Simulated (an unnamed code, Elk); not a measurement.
# Where the states of K lie

```cif
data_structure
_symmetry_space_group_name_H-M 'Fm-3m'
_symmetry_Int_Tables_number 225
_cell_length_a 6.7837
_cell_length_b 6.7837
_cell_length_c 6.7837
_cell_angle_alpha 90.000
_cell_angle_beta 90.000
_cell_angle_gamma 90.000
_cell_volume 312.18
loop_
_atom_site_label
_atom_site_type_symbol
_atom_site_symmetry_multiplicity
_atom_site_Wyckoff_symbol
_atom_site_fract_x
_atom_site_fract_y
_atom_site_fract_z
_atom_site_occupancy
K1 K 4 a 0.00000 0.00000 0.00000 1
```

The runs use the primitive cell with vectors (0.000, 3.392, 3.392), (3.392, 0.000, 3.392), (3.392, 3.392, 0.000) Å, to which the k mesh refers.

The cell is the one relaxed in the Materials Project (mp-10157), not relaxed further here; entries there can be hypothetical.

Level of theory: DFT, PBE, all-electron APW+lo, Dirac cores, scalar-relativistic bands (Elk 11.2.3 with local patches).

The runs use a Γ-centred 7×7×7 k mesh, Fermi–Dirac smearing of 0.0816 eV, R·Kmax = 8 on the mean sphere radius, lmax = 10, no spin polarisation; local orbitals for empty d or f shells were added to the species files; the unnamed code's LAPW agrees with Elk's plain run of this crystal in finding no gap (where the two part, Elk's levels and gaps are left out).

States per eV and cell, averaged over 0.6 eV, from -2.1 to 3.5 eV, with energies (bin centres) from the Fermi level; empty bins are left out. The partial columns, the largest 4 alone, are parts inside the muffin-tin spheres by angular momentum, or the part between the spheres (interstitial), summed over atoms of an element.

```json
{"E (eV)": "-1.9", "total": "0.16", "interstitial": "0.15", "K d": "0.00", "K p": "0.00", "K s": "0.01"}
{"E (eV)": "-1.3", "total": "0.40", "interstitial": "0.38", "K d": "0.00", "K p": "0.00", "K s": "0.02"}
{"E (eV)": "-0.7", "total": "0.59", "interstitial": "0.56", "K d": "0.00", "K p": "0.01", "K s": "0.02"}
{"E (eV)": "-0.1", "total": "0.89", "interstitial": "0.83", "K d": "0.01", "K p": "0.02", "K s": "0.03"}
{"E (eV)": "0.5", "total": "1.05", "interstitial": "0.97", "K d": "0.03", "K p": "0.03", "K s": "0.02"}
{"E (eV)": "1.0", "total": "0.89", "interstitial": "0.81", "K d": "0.04", "K p": "0.02", "K s": "0.01"}
{"E (eV)": "1.6", "total": "1.71", "interstitial": "1.54", "K d": "0.11", "K p": "0.05", "K s": "0.01"}
{"E (eV)": "2.2", "total": "1.76", "interstitial": "1.52", "K d": "0.20", "K p": "0.03", "K s": "0.01"}
{"E (eV)": "2.8", "total": "1.35", "interstitial": "1.12", "K d": "0.21", "K p": "0.02", "K s": "0.00"}
{"E (eV)": "3.3", "total": "1.36", "interstitial": "1.08", "K d": "0.25", "K p": "0.01", "K s": "0.02"}
```

Wall times: unnamed code, 3.3 s on one thread (processor not recorded). The unnamed code was a development build.
